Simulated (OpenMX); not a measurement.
The system is TaF3.

```xyz
4
Lattice="3.9012 0.0000 0.0000 0.0000 3.9012 0.0000 0.0000 0.0000 3.9012" Properties=species:S:1:pos:R:3 pbc="T T T"
Ta    0.0000    0.0000    0.0000
F     0.0000    0.0000    1.9506
F     0.0000    1.9506    0.0000
F     1.9506    0.0000    0.0000
```

Base run:

| Property | Result |
| --- | --- |
| Program | OpenMX 3.8.5 |
| Functional | PBE |
| Potentials or basis | OpenMX 2013 PBE set, Ta7.0-s3p2d2f1, F6.0-s2p2d1, grid cutoff 400 Ry |
| k mesh | 5 × 5 × 5 |
| Occupations | fermi-dirac, width 0.05 eV |
| Spin | no spin polarisation |

Its results: band gap on the k mesh none (metal or under the smearing width); pressure 23.1 GPa.

Question: The run is repeated on the same cell with these changes: dispersion from none to D3. What comes out?

Answer: Band gap on the k mesh none (metal or under the smearing width); pressure 21.7 GPa.

Dispersion adds attraction, which lowers the pressure at fixed volume and, as a term added to the energy, leaves the levels alone.

Caveats: the basis of atomic orbitals isn't converged, which shifts pressures, moduli and gaps; pairwise dispersion overbinds metals, which lowers pressure and volume (some runs).

Not every run made on this cell is shown here.

Wall time of the runs with 4 atoms in the input: PBE single point, 96 s; PBE+D3 single point, 96 s. They ran on one thread of Arm Neoverse V2. This isn't a like-for-like benchmark. The hosts were shared with other jobs, which can slow a run.
